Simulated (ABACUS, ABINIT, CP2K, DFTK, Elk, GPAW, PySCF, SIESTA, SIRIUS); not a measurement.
SiC: equilibrium volume by level of theory

**What was measured.** The equilibrium volume of SiC (Moissanite 3C) (F-43m) is reported as 10.36 Å³/atom at 297 K (a printed reference work). The runs below try to reproduce it.

It takes space group F-43m (No. 216, cubic). Conventional cell: a = 4.358 Å, b = 4.358 Å, c = 4.358 Å, α = 90.00°, β = 90.00°, γ = 90.00°. Around Si (site symmetry -43m) lie 4 C at 1.89 Å. C (site symmetry -43m) is surrounded by 4 Si at 1.89 Å.

```csv
rung,level,program and potentials,cutoff (eV),k mesh,smearing,task,core time,chip,equilibrium volume (Å³/atom),miss,notes
LDA,LDA,"ABINIT, PseudoDojo NC SR LDA v0.4.1 standard",1007,8 × 8 × 8,fermi-dirac 0.05,relaxation of cell and atoms,-,AMD EPYC 9R45 Zen 5,10.12,-2.3 %,-
GGA,OLYP,"GPAW, PAW data sets generated for this functional",800,10 × 10 × 10,fermi-dirac 0.05,equation of state,-,Intel Xeon 6975P-C Granite Rapids,10.51,+1.4 %,-
non-local van der Waals functional,optPBE-vdW,"GPAW, GPAW PAW data sets (gpaw-data 1.2.1)",800,10 × 10 × 10,fermi-dirac 0.05,equation of state,-,Intel Xeon 6975P-C Granite Rapids,10.68,+3.1 %,potentials made for PBE
GGA,PW91,"GPAW, PAW data sets generated for this functional",800,10 × 10 × 10,fermi-dirac 0.05,equation of state,-,Arm Neoverse V2,10.55,+1.8 %,-
GGA,RPBE,"GPAW, the program's PAW data sets (release 1.2.1) made for this functional",800,10 × 10 × 10,fermi-dirac 0.05,equation of state,-,Intel Xeon Platinum 8488C Sapphire Rapids,10.73,+3.6 %,-
GGA,PBEsol,"ABACUS, PseudoDojo NC SR 0.4.1 PBEsol standard, plane waves",1116,10 × 10 × 10,fermi-dirac 0.05,equation of state,-,Intel Xeon 6975P-C Granite Rapids,10.34,-0.2 %,-
GGA,PBE,"ABACUS, PseudoDojo NC SR 0.4.1 PBE standard, plane waves",1116,10 × 10 × 10,fermi-dirac 0.05,equation of state,-,Intel Xeon Platinum 8488C Sapphire Rapids,10.50,+1.4 %,-
LDA,LDA,"CP2K, POTENTIAL_UZH Si GTH-PBE-q4, C GTH-PBE-q4; TZVP-MOLOPT-PBE-GTH basis",-,8 × 8 × 8,fermi-dirac 0.05,relaxation of cell and atoms,-,Arm Neoverse V1,10.43,+0.7 %,atomic basis; potentials made for PBE
GGA,OLYP,"CP2K, POTENTIAL_UZH Si GTH-PBE-q4, C GTH-PBE-q4; TZVP-MOLOPT-PBE-GTH basis",-,8 × 8 × 8,fermi-dirac 0.05,relaxation of cell and atoms,-,Arm Neoverse V1,10.25,-1.1 %,atomic basis; potentials made for PBE
GGA,PBE,"SIESTA, files PseudoDojo sr-pbe-0.4.1-standard, DZP (energy shift 0.003 Ry)",-,10 × 10 × 10,fermi-dirac 0.05,equation of state,-,AMD EPYC 9R45 Zen 5,10.64,+2.7 %,atomic basis
GGA,PBEsol,"SIRIUS, all-electron FP-LAPW, apw+lo standard",-,10 × 10 × 10,fermi-dirac 0.05,equation of state,-,Intel Xeon 6975P-C Granite Rapids,10.34,-0.2 %,-
GGA,PBEsol,"SIESTA, files PseudoDojo sr-pbesol-0.4.1-standard, DZP (energy shift 0.003 Ry)",-,10 × 10 × 10,fermi-dirac 0.05,equation of state,-,Arm Neoverse V2,10.48,+1.2 %,atomic basis
LDA,LDA,"SIESTA, files PseudoDojo sr-lda-0.4.1-standard, DZP (energy shift 0.003 Ry)",-,10 × 10 × 10,fermi-dirac 0.05,equation of state,-,Arm Neoverse V1,10.25,-1.1 %,atomic basis
GGA,PBEsol,"DFTK, PseudoDojo SR PBEsol 0.4.1 standard (PBEsol)",1116,10 × 10 × 10,fermi-dirac 0.05,equation of state,-,Intel Xeon 6975P-C Granite Rapids,10.34,-0.2 %,-
GGA,PBEsol,"Elk, all-electron APW+lo, large basis",-,10 × 10 × 10,fermi-dirac 0.05,equation of state,-,AMD EPYC 7R43 Zen 3,10.35,-0.1 %,-
LDA,LDA,"PySCF, DZVP-MOLOPT-SR/GTH-PBE (potentials made for PBE)",-,3 × 3 × 3,fermi-dirac 0.05,equation of state,1.9 h,Intel Xeon Skylake/Cascade Lake,10.49,+1.3 %,coarse mesh; atomic basis; potentials made for PBE
GGA,PBEsol,"PySCF, DZVP-MOLOPT-SR/GTH-PBE (potentials made for PBE)",-,3 × 3 × 3,fermi-dirac 0.05,equation of state,2 h,Intel Xeon Skylake/Cascade Lake,10.48,+1.2 %,coarse mesh; atomic basis; potentials made for PBE
```

Times are single runs on shared hosts, so they are rough; meshes, cutoffs and the tasks' sizes weigh on the time. All rows: no spin polarisation. Smearing widths are in eV. Meshes differ between rows, which moves values too. Meshes are those of the run's cell of 2 atoms unless a note names another. Relaxations start from the cell shown or near it and stop with a little pressure left. Misses use the values as printed. Runs on faulty files, with rough fits or with known faults for this quantity aren't shown. No row holds spin-orbit coupling.

By rung: LDA 10.12; GGA 10.34 to 10.73; non-local van der Waals functional 10.68; LDA in atomic bases 10.25 to 10.43; LDA on coarse meshes 10.49; GGA in atomic bases 10.25 to 10.64; GGA on coarse meshes 10.48 (Å³/atom). Measured: 10.36 Å³/atom at 297 K (a printed reference work). Closest, coarse meshes and atomic bases left aside, is PBEsol with Elk, all-electron APW+lo, large basis (-0.1 %), and PBE misses by +1.4 % on plain settings. The runs are for a static lattice, while measurements hold temperature and zero-point motion.
